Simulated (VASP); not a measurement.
# TiH (Fm-3m) in VASP: notebook, part 3 of 3

VASP 6.6.1. The steps go on from the part before.

**5. Single point, PBEsol (equal strain along all axes, cell held, atoms relaxed: +4.5 %)**

File INCAR:

```
  ALGO = Fast
  EDIFF = 1E-6
  ENCUT = 520
  GGA = PS
  ISIF = 2
  ISMEAR = 0
  LASPH = T
  LCHARG = F
  LREAL = F
  LWAVE = F
  NBANDS = 21
  NELM = 100
  PREC = Accurate
  SIGMA = 0.1
```

File KPOINTS:

```
k-points
0
Gamma
  14 14 10
```

File POSCAR:

```
TiH
1.0
    2.1650783365      2.1650783365      0.0000000000
   -2.1650783365      2.1650783365      0.0000000000
    0.0000000000      0.0000000000      4.3301566730
Ti H
2 2
Direct
    0.0000000000      0.0000000000      0.0000000000
    0.5000000000      0.5000000000      0.5000000000
    0.5000000000      0.5000000000      0.0000000000
    0.0000000000      0.0000000000      0.5000000000
```

Potentials or basis: VASP PAW PBE potentials, release 64 (Ti_sv, H).

On the command line:

```sh
$ cat potpaw_PBE.64/Ti_sv/POTCAR potpaw_PBE.64/H/POTCAR > POTCAR
$ mpirun -np 1 vasp_std > vasp.out
```

OUTCAR:

```text
EDIFF = 1E-6
   ENCUT = 520
   GGA = PS
   ISIF = 2
   ISMEAR = 0
   LASPH = T
   LREAL = F
   NELM = 100
   PREC = Accurate

 ion  position               nearest neighbor table
   1  0.000  0.000  0.000-
   2  0.500  0.500  0.500-
   3  0.500  0.500  0.000-
   4  0.000  0.000  0.500-

  LATTYP: Found a simple tetragonal cell.
 ALAT       =     3.0618831471
 C/A-ratio  =     1.4142135624

  Lattice vectors:

 A1 = (   2.1650783365,   2.1650783365,   0.0000000000)
 A2 = (  -2.1650783365,   2.1650783365,   0.0000000000)
 A3 = (   0.0000000000,   0.0000000000,   4.3301566730)

Analysis of symmetry for initial positions (statically):
=====================================================================
 Subroutine PRICEL returns following result:

  LATTYP: Found a face centered cubic cell.
 ALAT       =     4.3301566730

  Lattice vectors:

 A1 = (   0.0000000000,  -2.1650783365,  -2.1650783365)
 A2 = (   2.1650783365,   0.0000000000,  -2.1650783365)
 A3 = (   2.1650783365,  -2.1650783365,   0.0000000000)

   2 primitive cells build up your supercell.

 Routine SETGRP: Setting up the symmetry group for a
 simple tetragonal supercell.

 Subroutine GETGRP returns: Found 16 space group operations
 (whereof 16 operations were pure point group operations)
 out of a pool of 16 trial point group operations.

The static configuration has the point symmetry D_4h.

Analysis of symmetry for dynamics (positions and initial velocities):
=====================================================================
 Subroutine PRICEL returns following result:

  LATTYP: Found a face centered cubic cell.
 ALAT       =     4.3301566730
[... 130 lines left out ...]
   EFERMI =   0.00;   METHOD = LEGACY
   ISMEAR =     0;   SIGMA  =   0.10  broadening in eV -4-tet -1-fermi 0-gaus
   EFERMI_NEDOS =   21; number of points for ismear=-14 and -15
   IALGO  =     68    algorithm
   IMIX   =      4    mixing-type and parameters
     AMIX     =   0.40;   BMIX     =  1.00
     AMIX_MAG =   1.60;   BMIX_MAG =  1.00
  volume/ion in A,a.u.               =      10.15        68.49
  Fermi-wavevector in a.u.,A,eV,Ry     =   1.411147  2.666682 27.093779  1.991337
  Thomas-Fermi vector in A             =   2.533028
   LORBIT       =      0    0 simple, 1 ext, 2 COOP (PROOUT), +10 PAW based schemes
   GGA     = PS    functional components
   LHFCALC =     F    Hartree Fock is set to
   AEXX    =    0.0000 exact exchange contribution
   IVDW    =     0    specifies the selected vdW correction
   LEPSILON=     F    determine dielectric tensor
   LRPA    =     F    only Hartree local field effects (RPA)
 non-spin polarized calculation
 RMM-DIIS sequential band-by-band and
 Gauss-broadening in eV      SIGMA  =   0.10
  energy-cutoff  :      520.00
  volume of cell :       40.60
 maximum number of plane-waves:      1136
 NGX is ok and might be reduce to    24
   NGX = 11   NGY = 11   NGZ = 17

 number of electron      26.0000016 magnetization

 Free energy of the ion-electron system (eV)
  ---------------------------------------------------
  ext. energy  EPLUGINS =         0.00000000
  ---------------------------------------------------
  free energy    TOTEN  =       -24.59142056 eV

  energy without entropy =      -24.57040181  energy(sigma->0) =      -24.58091118

 E-fermi :   7.5575     XC(G=0): -11.5503

 val. band max:        7.5559932692   @ k =   0.2143   0.1429   0.4000
 cond. band min:       7.5587907742   @ k =   0.3571   0.2143   0.0000
 fundamental gap:      0.0027975049
 Fermi energy:         7.5574791464

 k-point     1 :       0.0000    0.0000    0.0000
  band No.  band energies     occupation
      1     -49.1103      2.00000
      2     -49.0192      2.00000
      3     -25.6277      2.00000
      4     -25.3815      2.00000
      5     -25.3815      2.00000
      6     -25.2308      2.00000
[... 565 lines left out ...]
     20      12.0143      0.00000
     21      14.1040      0.00000

 [... further k-points ...]

------------------------ aborting loop because EDIFF is reached ----------------------------------------

  FORCE on cell =-STRESS in cart. coord.  units (eV):
  Direction    XX          YY          ZZ          XY          YZ          ZX
  --------------------------------------------------------------------------------------
  -------------------------------------------------------------------------------------
  Total       -3.9102845     -3.9102845     -3.9708713      0.0000000     -0.0000000      0.0000000
  in kB     -154.3256464   -154.3256464   -156.7168022      0.0000000     -0.0000000      0.0000000
  external PRESSURE =    -155.1226983 kB  Pullay stress =       0.0000000 kB

 VOLUME and BASIS-vectors are now :
 -----------------------------------------------------------------------------
  energy-cutoff  :      520.00
  volume of cell :       40.60
      direct lattice vectors                 reciprocal lattice vectors
     2.165078337  2.165078337  0.000000000     0.230938526  0.230938526  0.000000000
    -2.165078337  2.165078337  0.000000000    -0.230938526  0.230938526  0.000000000
     0.000000000  0.000000000  4.330156673     0.000000000  0.000000000  0.230938526

 POSITION                                       TOTAL-FORCE (eV/Angst)
 -----------------------------------------------------------------------------------
      0.00000      0.00000      0.00000        -0.000000     -0.000000     -0.000000
      0.00000      2.16508      2.16508         0.000000      0.000000      0.000000
      0.00000      2.16508      0.00000        -0.000000     -0.000000     -0.000000
      0.00000      0.00000      2.16508        -0.000000     -0.000000     -0.000000
 -----------------------------------------------------------------------------------
    total drift:                               -0.000000      0.000000     -0.000000

  FREE ENERGIE OF THE ION-ELECTRON SYSTEM (eV)
  ---------------------------------------------------
  free  energy   TOTEN  =       -24.5914205603 eV

  energy  without entropy=      -24.5704018057  energy(sigma->0) =      -24.58091118
```

OSZICAR:

```text
N       E                     dE             d eps       ncg     rms          rms(c)
DAV:   1     0.270371399317E+03    0.27037E+03   -0.13333E+04  9072   0.147E+03
DAV:   2    -0.235045831175E+01   -0.27272E+03   -0.26705E+03  9242   0.429E+02
DAV:   3    -0.270583242655E+02   -0.24708E+02   -0.24246E+02 16454   0.115E+02
[... 27 lines left out ...]
RMM:  31    -0.245914166330E+02   -0.15824E-05   -0.18988E-05  9987   0.152E-02    0.165E-03
RMM:  32    -0.245914180762E+02   -0.14432E-05   -0.16909E-05  9969   0.136E-02    0.129E-03
RMM:  33    -0.245914190644E+02   -0.98816E-06   -0.12138E-05 10106   0.127E-02    0.949E-04
RMM:  34    -0.245914199575E+02   -0.89319E-06   -0.10695E-05  9368   0.114E-02    0.636E-04
RMM:  35    -0.245914205603E+02   -0.60279E-06   -0.78612E-06  9983   0.108E-02
   1 F= -.24591421E+02 E0= -.24580911E+02  d E =-.210188E-01
```

It took 3.8 min on 1 thread of AMD EPYC 9R14 (Zen 4), shared host; peak memory 0.24 GiB.

What came out:

- Free energy: -24.5914 eV
- Pressure: -15.5 GPa
- Band gap on the k mesh: none (metal or under the smearing width)

Levels at points of the mesh, in eV from the Fermi level:
```
           k point  band 9  band 10  band 11  band 12  band 13  band 14  band 15  band 16  band 17  band 18
(0.00, 0.00, 0.00)   -8.97    -6.22    -1.57     0.64     0.64     0.64     1.29     1.91     1.92     2.82
(0.50, 0.00, 0.00)   -5.84    -5.84    -1.06    -1.06    -0.59    -0.59     1.01     1.01     1.95     1.95
(0.50, 0.50, 0.00)   -6.22    -6.22    -1.57    -1.57     1.29     1.29     2.82     2.82     3.19     3.19
(0.00, 0.00, 0.50)   -7.27    -7.27    -0.59    -0.59     0.36     0.36     1.56     1.56     1.56     1.56
(0.50, 0.00, 0.50)   -4.86    -4.86    -2.86    -2.86     0.30     0.30     0.30     0.30     2.89     2.89
(0.50, 0.50, 0.50)   -5.54    -5.54    -0.70    -0.70    -0.70    -0.70     1.33     1.33     3.19     3.19
```

Caveat: so large a pressure means that the cell lies far from this level's equilibrium, or that cutoff or potentials fall short; the potentials were made for another functional, which shifts forces and pressure; the run breaks the cell's symmetry a little.

**6. Single point, PBEsol**

This run uses another cell than the first one, of 9.13 Å³/atom, 1.026 times its volume.

File INCAR:

```
SYSTEM = TiH
ALGO = Fast ; EDIFF = 1E-6
ENCUT = 520 ; GGA = PS
ISIF = 2 ; ISMEAR = 0
LASPH = .True. ; LCHARG = .False.
LREAL = .False. ; LWAVE = .False.
NBANDS = 14 ; NELM = 100
PREC = Accurate ; SIGMA = 0.1
```

File KPOINTS:

```
k-points
0
Gamma
  8 8 8
  0 0 0
```

File POSCAR:

```
TiH
1.0
    0.0000000000      2.0896972200      2.0896972200
    2.0896972200      0.0000000000      2.0896972200
    2.0896972200      2.0896972200      0.0000000000
Ti H
1 1
Direct
    0.0000000000      0.0000000000      0.0000000000
    0.5000000000      0.5000000000      0.5000000000
```

Potentials or basis: VASP PAW PBE potentials, release 64 (Ti_sv, H).

On the command line:

```sh
$ cat potpaw_PBE.64/Ti_sv/POTCAR potpaw_PBE.64/H/POTCAR > POTCAR
$ mpirun -np 1 vasp_std > vasp.out
```

Wall time 20 s (1 thread of AMD EPYC 7R43 (Zen 3), shared host); peak memory 0.1 GiB.

It converged, with:

```yaml
Free_energy: -12.4308 eV
Pressure: -3.5 GPa
Band_gap_on_the_k_mesh: none (metal or under the smearing width)
```

Levels at points of the mesh, in eV from the Fermi level:
```csv
k point,band 3,band 4,band 5,band 6,band 7,band 8,band 9,band 10
"(0.00, 0.00, 0.00)",-32.52,-32.52,-9.45,0.69,0.69,0.69,2.17,2.17
"(0.50, 0.00, 0.00)",-32.60,-32.60,-4.98,-3.11,0.29,0.29,3.30,3.30
"(0.50, 0.50, 0.00)",-32.74,-32.74,-6.75,-1.84,1.63,3.22,3.65,3.65
```

Caveat: the PAW data sets were made with another functional, which shifts forces and pressure a little.

**7. The runs side by side**

```tsv
task	cell	k mesh	cutoff (eV)	gap on the mesh (eV)	pressure (GPa)
single point	Fm-3m, 8.89 Å³/atom	18 × 18 × 18	520	none	-0.2
relaxation of cell and atoms	relaxed	18 × 18 × 18	600	none	0.0
single point	equal strain along all axes, cell held, atoms relaxed: -3.0 %	14 × 14 × 10	520	none	16.0
single point	equal strain along all axes, cell held, atoms relaxed: +4.5 %	14 × 14 × 10	520	none	-15.5
single point	Fm-3m, 9.13 Å³/atom	8 × 8 × 8	520	none	-3.5
```

Alike in all rows: level PBEsol; potentials or basis VASP PAW PBE potentials, release 64 (Ti_sv, H); no spin polarisation; smearing gaussian 0.1 eV.

Caveats: the PAW data sets were made with another functional, which shifts forces and pressure a little (some runs); so large a pressure means that the cell lies far from this level's equilibrium, or that cutoff or potentials fall short (some runs); the potentials were made for another functional, which shifts forces and pressure (some runs); the run breaks the cell's symmetry a little (some runs).

Total energies depend on the potentials used, so only differences within one code and one set of settings carry meaning.
